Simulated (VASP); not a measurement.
# Nb2N (P-3m1) in VASP: a series of runs, part 2 of 2

VASP 6.6.1. The steps go on from the part before.

### 4 Single point, PBE

The input, INCAR:

```
SYSTEM = Nb2N
PREC = Accurate ; ENCUT = 520
EDIFF = 1E-7 ; ISMEAR = 0
SIGMA = 0.1 ; LREAL = .False.
LASPH = .True. ; NELM = 80
ALGO = Fast ; ISIF = 2
LWAVE = .False. ; LCHARG = .False.
GGA = PE ; NBANDS = 22
```

The input, KPOINTS:

```
Automatic mesh
0
Gamma
  9 9 6
  0 0 0
```

The input, POSCAR:

```
Nb2N
1.0
    3.1574200603      0.0000000000      0.0000000000
   -1.5787100301      2.7344059826      0.0000000000
    0.0000000000      0.0000000000      4.8566930000
Nb N
2 1
Direct
    0.6666666667      0.3333333333      0.2524200000
    0.3333333333      0.6666666667      0.7475800000
    0.0000000000      0.0000000000      0.5000000000
```

Potentials or basis: VASP PAW PBE potentials, release 64 (Nb_sv, N).

On the command line:

```bash
> cat potpaw_PBE.64/Nb_sv/POTCAR potpaw_PBE.64/N/POTCAR > POTCAR
> mpirun -np 1 vasp_std > vasp.out
```

OUTCAR:

```text
SYSTEM = Nb2N
   PREC = Accurate
   ENCUT = 520
   EDIFF = 1E-7
   ISMEAR = 0
   LREAL = .False.
   LASPH = .True.
   NELM = 80
   ISIF = 2
   GGA = PE

 ion  position               nearest neighbor table
   1  0.667  0.333  0.252-   3 2.18   3 2.18   3 2.18   2 3.02   2 3.02   2 3.02
   2  0.333  0.667  0.748-   3 2.18   3 2.18   3 2.18   1 3.02   1 3.02   1 3.02
   3  0.000  0.000  0.500-   1 2.18   2 2.18   2 2.18   1 2.18   1 2.18   2 2.18

  LATTYP: Found a hexagonal cell.
 ALAT       =     3.1574200603
 C/A-ratio  =     1.5381839943

  Lattice vectors:

 A1 = (   3.1574200603,   0.0000000000,   0.0000000000)
 A2 = (  -1.5787100301,   2.7344059826,   0.0000000000)
 A3 = (   0.0000000000,   0.0000000000,   4.8566930000)

Analysis of symmetry for initial positions (statically):
=====================================================================
 Subroutine PRICEL returns:
 Original cell was already a primitive cell.

 Routine SETGRP: Setting up the symmetry group for a
 hexagonal supercell.

 Subroutine GETGRP returns: Found 12 space group operations
 (whereof 12 operations were pure point group operations)
 out of a pool of 24 trial point group operations.

The static configuration has the point symmetry D_3d.

Analysis of symmetry for dynamics (positions and initial velocities):
=====================================================================
 Subroutine PRICEL returns:
 Original cell was already a primitive cell.

 Routine SETGRP: Setting up the symmetry group for a
 hexagonal supercell.

 Subroutine GETGRP returns: Found 12 space group operations
 (whereof 12 operations were pure point group operations)
 out of a pool of 24 trial point group operations.

The dynamic configuration has the point symmetry D_3d.

 Subroutine INISYM returns: Found 12 space group operations
 (whereof 12 operations are pure point group operations),
 and found     1 'primitive' translations

----------------------------------------------------------------------------------------

                                     Primitive cell

  volume of cell :      41.9311

  direct lattice vectors                    reciprocal lattice vectors
     3.157420060  0.000000000  0.000000000     0.316714273  0.182855071  0.000000000
    -1.578710030  2.734405983  0.000000000     0.000000000  0.365710142  0.000000000
     0.000000000  0.000000000  4.856693000     0.000000000  0.000000000  0.205901423

  length of vectors
     3.157420060  3.157420060  4.856693000     0.365710142  0.365710142  0.205901423

  position of ions in fractional coordinates (direct lattice)
     0.666666667  0.333333333  0.252420000
     0.333333333  0.666666667  0.747580000
     0.000000000  0.000000000  0.500000000

  ion indices of the primitive-cell ions
   primitive index   ion index
                 1           1
                 2           2
                 3           3

----------------------------------------------------------------------------------------

 KPOINTS: Automatic mesh

Automatic generation of k-mesh.
 Grid dimensions read from file:
 generate k-points for:    9    9    6

 Generating k-lattice:

  Cartesian coordinates                     Fractional coordinates (reciprocal lattice)
     0.035190475  0.020317230  0.000000000     0.111111111  0.000000000  0.000000000
     0.000000000  0.040634460  0.000000000     0.000000000  0.111111111  0.000000000
     0.000000000  0.000000000  0.034316904     0.000000000  0.000000000  0.166666667

  Length of vectors
     0.040634460  0.040634460  0.034316904

  Shift w.r.t. Gamma in fractional coordinates (k-lattice)
     0.000000000  0.000000000  0.000000000

 Subroutine IBZKPT returns following result:
 ===========================================

 Found     62 irreducible k-points:

 Following reciprocal coordinates:
            Coordinates               Weight
  0.000000  0.000000  0.000000      1.000000
  0.111111 -0.000000  0.000000      6.000000
  0.222222 -0.000000  0.000000      6.000000
  0.333333  0.000000  0.000000      6.000000
  0.444444 -0.000000  0.000000      6.000000
  0.111111  0.111111  0.000000      6.000000
[... 16 lines left out ...]
  0.222222  0.111111  0.166667     12.000000
 -0.111111  0.333333  0.166667     12.000000
 [... further k-points ...]
   k-points           NKPTS =     62   k-points in BZ     NKDIM =     62   number of bands    NBANDS=     22
   number of dos      NEDOS =    301   number of ions     NIONS =      3
   total plane-waves  NPLWV =  20736
   dimension x,y,z NGX =    24 NGY =   24 NGZ =   36
   dimension x,y,z NGXF=    48 NGYF=   48 NGZF=   72
   ions per type =               2   1
   NGX,Y,Z   is equivalent  to a cutoff of  12.64, 12.64, 12.32 a.u.
   NGXF,Y,Z  is equivalent  to a cutoff of  25.27, 25.27, 24.65 a.u.
 SYSTEM =  Nb2N
   PREC   = accura    normal or accurate (medium, high low for compatibility)
   ISTART =      0    job   : 0-new  1-cont  2-samecut
   ICHARG =      2    charge: 1-file 2-atom 10-const
   ISPIN  =      1    spin polarized calculation?
   LNONCOLLINEAR =      F non collinear calculations
   LSORBIT =      F    spin-orbit coupling
   LASPH  =      T    aspherical Exc in radial PAW
   ENCUT  =  520.0 eV  38.22 Ry    6.18 a.u.   5.87  5.87  9.03*2*pi/ulx,y,z
   NELM   =     80;   NELMIN=  2; NELMDL= -5     # of ELM steps
   EDIFF  = 0.1E-06   stopping-criterion for ELM
   LREAL  =      F    real-space projection
   EDIFFG = 0.1E-05   stopping-criterion for IOM
   NSW    =      0    number of steps for IOM
   IBRION =     -1    ionic relax: 0-MD 1-quasi-New 2-CG
   NFREE  =      0    steps in history (QN), initial steepest desc. (CG)
   ISIF   =      2    stress and relaxation
   ISYM   =      2    0-nonsym 1-usesym 2-fastsym
   POTIM  = 0.5000    time-step for ionic-motion
   TEBEG  =    0.0;   TEEND  =   0.0 temperature during run
   PSTRESS=    0.0 pullay stress
   NELECT =      31.0000    total number of electrons
   NUPDOWN=      -1.0000    fix difference up-down
   EMIN   =  10.00;   EMAX   =-10.00  energy-range for DOS
   EFERMI =   0.00;   METHOD = LEGACY
   ISMEAR =     0;   SIGMA  =   0.10  broadening in eV -4-tet -1-fermi 0-gaus
   EFERMI_NEDOS =   21; number of points for ismear=-14 and -15
   IALGO  =     68    algorithm
   IMIX   =      4    mixing-type and parameters
     AMIX     =   0.40;   BMIX     =  1.00
     AMIX_MAG =   1.60;   BMIX_MAG =  1.00
  volume/ion in A,a.u.               =      13.98        94.32
  Fermi-wavevector in a.u.,A,eV,Ry     =   1.480301  2.797363 29.814328  2.191291
  Thomas-Fermi vector in A             =   2.594352
   LORBIT       =      0    0 simple, 1 ext, 2 COOP (PROOUT), +10 PAW based schemes
   GGA     = PE    functional components
   LHFCALC =     F    Hartree Fock is set to
   AEXX    =    0.0000 exact exchange contribution
   IVDW    =     0    specifies the selected vdW correction
   LEPSILON=     F    determine dielectric tensor
   LRPA    =     F    only Hartree local field effects (RPA)
 non-spin polarized calculation
 RMM-DIIS sequential band-by-band and
 Gauss-broadening in eV      SIGMA  =   0.10
  energy-cutoff  :      520.00
  volume of cell :       41.93
 maximum number of plane-waves:      1152
   NGX = 11   NGY = 11   NGZ = 19

 number of electron      30.9999998 magnetization

 Free energy of the ion-electron system (eV)
  ---------------------------------------------------
  ext. energy  EPLUGINS =         0.00000000
  ---------------------------------------------------
  free energy    TOTEN  =       -31.27425757 eV

  energy without entropy =      -31.26885805  energy(sigma->0) =      -31.27155781

 E-fermi :  11.7203     XC(G=0): -12.6092

 val. band max:       11.6996523702   @ k =   0.1111  -0.0000   0.0000
 cond. band min:      11.7677307508   @ k =   0.0000   0.3333   0.3333
 fundamental gap:      0.0680783806
 Fermi energy:        11.7202758255

 k-point     1 :       0.0000    0.0000    0.0000
  band No.  band energies     occupation
      1     -43.8480      2.00000
      2     -43.6822      2.00000
      3     -20.4190      2.00000
      4     -19.6362      2.00000
      5     -19.6362      2.00000
      6     -19.4957      2.00000
[... 574 lines left out ...]
      6     -19.7392      2.00000
[... 14 lines left out ...]
     21      15.3611      0.00000
     22      16.9985      0.00000

 [... further k-points ...]

------------------------ aborting loop because EDIFF is reached ----------------------------------------

  FORCE on cell =-STRESS in cart. coord.  units (eV):
  Direction    XX          YY          ZZ          XY          YZ          ZX
  --------------------------------------------------------------------------------------
  -------------------------------------------------------------------------------------
  Total       -1.1556182     -1.1556182     -0.7666669     -0.0000000      0.0000000      0.0000000
  in kB      -44.1559225    -44.1559225    -29.2941771     -0.0000000      0.0000000      0.0000000
  external PRESSURE =     -39.2020074 kB  Pullay stress =       0.0000000 kB

 VOLUME and BASIS-vectors are now :
 -----------------------------------------------------------------------------
  energy-cutoff  :      520.00
  volume of cell :       41.93
      direct lattice vectors                 reciprocal lattice vectors
     3.157420060  0.000000000  0.000000000     0.316714273  0.182855071  0.000000000
    -1.578710030  2.734405983  0.000000000     0.000000000  0.365710142  0.000000000
     0.000000000  0.000000000  4.856693000     0.000000000  0.000000000  0.205901423

 POSITION                                       TOTAL-FORCE (eV/Angst)
 -----------------------------------------------------------------------------------
      1.57871      0.91147      1.22593         0.000000      0.000000      0.306059
     -0.00000      1.82294      3.63077        -0.000000      0.000000     -0.306059
      0.00000      0.00000      2.42835         0.000000      0.000000      0.000000
 -----------------------------------------------------------------------------------
    total drift:                                0.000000     -0.000000      0.000000

  FREE ENERGIE OF THE ION-ELECTRON SYSTEM (eV)
  ---------------------------------------------------
  free  energy   TOTEN  =       -31.2742575705 eV

  energy  without entropy=      -31.2688580514  energy(sigma->0) =      -31.27155781
```

stdout:

```text
POSCAR found type information on POSCAR NbN
 POSCAR found :  2 types and       3 ions
[... 27 lines left out ...]
 num prob  num prob  num prob  num prob  num prob  num prob  num prob  num prob  num prob  num prob  num prob  num prob  num prob  num prob  num prob  num prob  num prob  num prob  num prob  num prob  num prob RMM:  38    -0.312742574748E+02   -0.17648E-06   -0.12373E-06  3445   0.650E-03    0.156E-02
 num prob  num prob  num prob  num prob  num prob  num prob  num prob  num prob  num prob  num prob  num prob  num prob  num prob  num prob  num prob  num prob  num prob  num prob  num prob RMM:  39    -0.312742575705E+02   -0.95662E-07   -0.90842E-07  3348   0.534E-03
```

Run time: 94 s. Hardware: 1 thread of Intel Xeon Platinum 8488C (Sapphire Rapids), shared host; peak memory 0.18 GiB.

What came out:

```yaml
Free_energy: -31.2743 eV
Pressure: -3.9 GPa
Largest_force: 0.306 eV/Å
Band_gap_on_the_k_mesh: none (metal or under the smearing width)
```

Forces in eV/Å, atoms in the order of the input:
```
Nb   0.000  0.000  0.306
Nb   0.000  0.000 -0.306
N    0.000  0.000  0.000
```
